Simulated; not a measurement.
**EuIrGe3**

Method: PBE, scalar-relativistic; collinear spin; PAW, 420 eV, Γ-centred 10×10×10 mesh, 0.05 eV Gaussian smearing. The datasets are the program's generated set soft_2.

```cif
data_structure
_symmetry_space_group_name_H-M 'P 1'
_symmetry_Int_Tables_number 1
_cell_length_a 5.9670
_cell_length_b 5.9670
_cell_length_c 5.9670
_cell_angle_alpha 136.158
_cell_angle_beta 136.158
_cell_angle_gamma 63.737
_cell_volume 100.59
loop_
_atom_site_label
_atom_site_type_symbol
_atom_site_fract_x
_atom_site_fract_y
_atom_site_fract_z
_atom_site_occupancy
Eu1 Eu 0.00196 0.00196 0.00000 1
Ge1 Ge 0.24341 0.74341 0.50000 1
Ge2 Ge 0.74341 0.24341 0.50000 1
Ge3 Ge 0.58532 0.58532 0.00000 1
Ir1 Ir 0.34849 0.34849 0.00000 1
```

The chain of runs began from a structure of the Materials Project database, expanded in volume; all values here are this work's own. Such entries can be computed or ordered models and not known phases.

Magnetic state: ferromagnetic, site spin moments Eu 6.69 μB.

The cell above was scaled in volume, and shape and atoms were relaxed at each volume within its symmetry. Energies are counted from the cell above.

The cell is relaxed to zero pressure at this level.

```json
{"V (Å³/atom)": "19.01", "ΔE (meV/atom)": "19.5", "P (GPa)": "6.0", "largest moment (μB)": "6.67"}
{"V (Å³/atom)": "19.31", "ΔE (meV/atom)": "10.0", "P (GPa)": "4.2", "largest moment (μB)": "6.67"}
{"V (Å³/atom)": "19.72", "ΔE (meV/atom)": "2.4", "P (GPa)": "2.0", "largest moment (μB)": "6.68"}
{"V (Å³/atom)": "20.12", "ΔE (meV/atom)": "0.0", "P (GPa)": "0.0", "largest moment (μB)": "6.69"}
{"V (Å³/atom)": "20.52", "ΔE (meV/atom)": "2.2", "P (GPa)": "-1.7", "largest moment (μB)": "6.71"}
{"V (Å³/atom)": "20.92", "ΔE (meV/atom)": "?", "P (GPa)": "?", "largest moment (μB)": "?"}
{"V (Å³/atom)": "21.53", "ΔE (meV/atom)": "24.8", "P (GPa)": "-5.3", "largest moment (μB)": "6.73"}
{"V (Å³/atom)": "22.13", "ΔE (meV/atom)": "47.9", "P (GPa)": "-6.9", "largest moment (μB)": "6.74"}
```

**Question.** Fill in the withheld row.

**Answer.** ΔE (meV/atom): 8.5, P (GPa): -3.3, largest moment (μB): 6.71.

**Question.** What do the points give for the equilibrium volume, the bulk modulus and its pressure derivative (third-order Birch–Murnaghan)?

**Answer.** V0 = 20.12 Å³/atom, B0 = 92 GPa, B0′ = 4.9.

B0·V0 = 92.0 GPa × 20.12 Å³ = 11.56 eV/atom sets the scale: near the minimum ΔE ≈ ½ B0 V0 x², with x = V/V0 − 1, and a pressure of 0.9 GPa squeezes the volume by about 1 %. At the ends of the curve: x = −5.5 % predicts 17.5 meV/atom and the run gives 19.5; x = +10.0 % predicts 57.8 meV/atom and the run gives 47.9. The curve is steeper than the parabola on the compressed side and flatter on the expanded side: the bulk modulus rises with pressure.

Without a U the 4f levels of Eu lie too near the Fermi level, so their share of the states there, and what hangs on it, is overstated. No spin–orbit coupling, a notable omission for heavy elements. The run wasn't fully tested for a lower electronic state. Site moments are of spin, integrated over atomic spheres. The moments were started parallel, and the real magnetic order may be another. The run is a metal.

Run times: 8 of the runs behind this (inputs of 5 atoms) took 2.8 to 3.2 min of wall time each (median 2.9 min), on 4 threads of Arm Neoverse V1 or Arm Neoverse V2. Launch command: `dft run input.yaml --threads 4 --pin off --max-ram 7168MiB --backend cpu --events-out ev --progress --plain --runs-dir out`. The hosts were shared, and the program was a development build.
